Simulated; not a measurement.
AlAgS2: two-dimensional strain map

Computed with DFT PBEsol, scalar-relativistic, plane waves, PAW. Cutoff 420 eV, Γ-centred 9×9×4 k-points, Gaussian smearing of 0.05 eV. No spin polarisation. Energies are free energies at this smearing, counted from the undisturbed cell; pressure is positive in compression.

The undisturbed cell (relaxed at this level; it needn't be the usual structure):

```
CELL_PARAMETERS angstrom
3.49571 0.00000 0.00000
-1.74785 3.02737 0.00000
0.00000 0.00000 6.75353
ATOMIC_POSITIONS crystal
Al 0.00000 0.00000 0.00798
Ag 0.33333 0.66667 0.54567
S 0.33333 0.66667 0.19185
S 0.66667 0.33333 0.79950
```

The cell is strained by p along both x and y and by q along z, fractional coordinates fixed. Points are written (p, q).

Energy above the undisturbed cell in meV/atom (a dash: not computed):

```
 p \ q  -0.030  -0.015  0.000  0.015  0.030
-0.030    46.7    30.8   21.6   18.5   21.0
-0.015    23.3    11.1    5.2    5.1   10.4
 0.000    11.8     2.9    0.0      –      –
```

Pressure in GPa:

| p \ q | -0.030 | -0.015 | 0.000 | 0.015 | 0.030 |
| --- | --- | --- | --- | --- | --- |
| -0.030 | 10.4 | 8.0 | 5.9 | 4.0 | 2.2 |
| -0.015 | 6.8 | 4.7 | 2.7 | 1.0 | -0.6 |
| 0.000 | 3.7 | 1.7 | 0.0 | – | – |

Gap on the k-mesh in eV:

```csv
p \ q,-0.030,-0.015,0.000,0.015,0.030
-0.030,1.91,1.87,1.78,1.56,1.33
-0.015,1.93,1.91,1.82,1.61,1.40
0.000,1.91,1.92,1.82,–,–
```

Timing: 13 of the runs behind this (PBEsol single point; inputs of 4 atoms) took 6.2 to 7.3 s of wall time each (median 6.5 s), on one thread (processor not recorded). The program was a development build.
